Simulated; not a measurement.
# SiB3: the cost of one run

Method: DFT PBE, scalar-relativistic, plane waves, PAW.

## 1. The system as given

Symmetry: Imma, No. 74, orthorhombic system. The conventional cell has a = 8.361 Å, b = 12.550 Å, c = 6.206 Å, α = 90.00°, β = 90.00°, γ = 90.00°. Around Si (site symmetry m) lie 2 B at 2.03 Å and 1 Si at 2.33 Å. Si (site symmetry m) has 2 B at 1.97 to 2.01 Å as nearest neighbours. B (site symmetry m) has 5 B at 1.75 to 1.80 Å and 1 Si at 1.97 Å as nearest neighbours. B (site symmetry 1) has 5 B at 1.75 to 1.85 Å as nearest neighbours. Around B (site symmetry 1) lie 6 B at 1.72 to 1.93 Å. B (site symmetry m) has 5 B at 1.77 to 1.80 Å and 1 Si at 2.01 Å as nearest neighbours.

Coordinates:

```xyz
32
Lattice="-4.1806 6.2750 3.1032 4.1806 -6.2750 3.1032 4.1806 6.2750 -3.1032" Properties=species:S:1:pos:R:3 pbc="T T T"
Si    2.2438    3.1375    0.3967
Si   -1.9368    3.1375    2.7064
Si    0.0000   10.6102    0.0156
Si    6.1174    3.1375    0.3967
Si    1.9368    3.1375    2.7064
Si    0.0000    8.2149    0.0156
Si    4.1806   -1.9399    3.0875
Si    4.1806   -4.3351    3.0875
B     4.1806   -0.9349    1.3889
B     3.2539    1.4142    0.0164
B    -0.9267    1.4142    3.0868
B     0.9267    4.8609    3.0868
B     0.0000    7.2099    1.7143
B    -0.9267    4.8609    3.0868
B     2.7175   -0.0200    0.9632
B     1.4631    0.0200    4.0663
B     2.7175    6.2550   -0.9632
B     4.1806    5.3402   -1.3889
B     0.9267    1.4142    3.0868
B    -1.4631    6.2950    2.1400
B     1.4631    6.2950    2.1400
B     5.1073    1.4142    0.0164
B     0.0000    0.8697    1.6838
B     0.0000    5.4054    1.6838
B     2.7175    6.2950    0.9632
B     5.1073    4.8609    0.0164
B     5.6437   -0.0200    0.9632
B     4.1806    5.4054    1.4194
B     4.1806    0.8697    1.4194
B     3.2539    4.8609    0.0164
B     0.0000    0.9349    4.4920
B     1.4631   -0.0200    2.1400
```

(A quick probe on a coarse mesh, which set the mesh and smearing, is not shown.)

## 3. The relaxation

The input, input.yaml:

```yaml
crystal:
  lattice:
    - [-4.1805984887, 6.2750326496, 3.1031687753]
    - [4.1805984887, -6.2750326496, 3.1031687753]
    - [4.1805984887, 6.2750326496, -3.1031687753]
  atoms:
    - { symbol: Si, position: [0.31392497, 0.33228795, 0.51836298] }
    - { symbol: Si, position: [0.68607503, 0.20443801, 0.01836298] }
    - { symbol: Si, position: [0.84794541, 0.0025186, 0.84542681] }
    - { symbol: Si, position: [0.31392497, 0.79556199, 0.98163702] }
    - { symbol: Si, position: [0.68607503, 0.66771205, 0.48163702] }
    - { symbol: Si, position: [0.65709179, 0.0025186, 0.65457319] }
    - { symbol: Si, position: [0.34290821, 0.9974814, 0.34542681] }
    - { symbol: Si, position: [0.15205459, 0.9974814, 0.15457319] }
    - { symbol: B, position: [0.1492889, 0.72377936, 0.42550954] }
    - { symbol: B, position: [0.11532019, 0.39180775, 0.50185286] }
    - { symbol: B, position: [0.61004511, 0.38653267, 0.00185286] }
    - { symbol: B, position: [0.88467981, 0.60819225, 0.49814714] }
    - { symbol: B, position: [0.8507111, 0.27622064, 0.57449046] }
    - { symbol: B, position: [0.88467981, 0.38653267, 0.27648756] }
    - { symbol: B, position: [0.15359836, 0.48020274, 0.3234167] }
    - { symbol: B, position: [0.65678604, 0.83018166, 0.1765833] }
    - { symbol: B, position: [0.34321396, 0.16981834, 0.8234167] }
    - { symbol: B, position: [0.20173018, 0.27622064, 0.92550954] }
    - { symbol: B, position: [0.61004511, 0.60819225, 0.22351244] }
    - { symbol: B, position: [0.84640164, 0.16981834, 0.32660438] }
    - { symbol: B, position: [0.84640164, 0.51979726, 0.6765833] }
    - { symbol: B, position: [0.11532019, 0.61346733, 0.72351244] }
    - { symbol: B, position: [0.34059632, 0.27129928, 0.06929704] }
    - { symbol: B, position: [0.70200224, 0.27129928, 0.43070296] }
    - { symbol: B, position: [0.65678604, 0.48020274, 0.82660438] }
    - { symbol: B, position: [0.38995489, 0.61346733, 0.99814714] }
    - { symbol: B, position: [0.15359836, 0.83018166, 0.67339562] }
    - { symbol: B, position: [0.65940368, 0.72870072, 0.93070296] }
    - { symbol: B, position: [0.29799776, 0.72870072, 0.56929704] }
    - { symbol: B, position: [0.38995489, 0.39180775, 0.77648756] }
    - { symbol: B, position: [0.79826982, 0.72377936, 0.07449046] }
    - { symbol: B, position: [0.34321396, 0.51979726, 0.17339562] }
basis:
  ecutwfc: 420
kpoints:
  mp_grid: { grid: [6, 6, 6] }
hamiltonian:
  xc: pbe
scf:
  occupations: { method: gaussian, width: 0.02 }
output:
  forces: true
  stress: true
  eigenvalues: true
relax:
  adjacent_minimum: "off"
  f_tol: 0.01
  max_steps: 80
  cell: { stress_tol: 0.05 }
```

Launch:

```console
> dft run input.yaml --threads 1 --pin off --max-ram 2560MiB --backend cpu --events-out ev --progress --plain --runs-dir out
```

Q: Estimate wall time and peak memory on 1 thread of Arm Neoverse N1, shared host.

About 15 min, with a peak of 1.3 GiB.
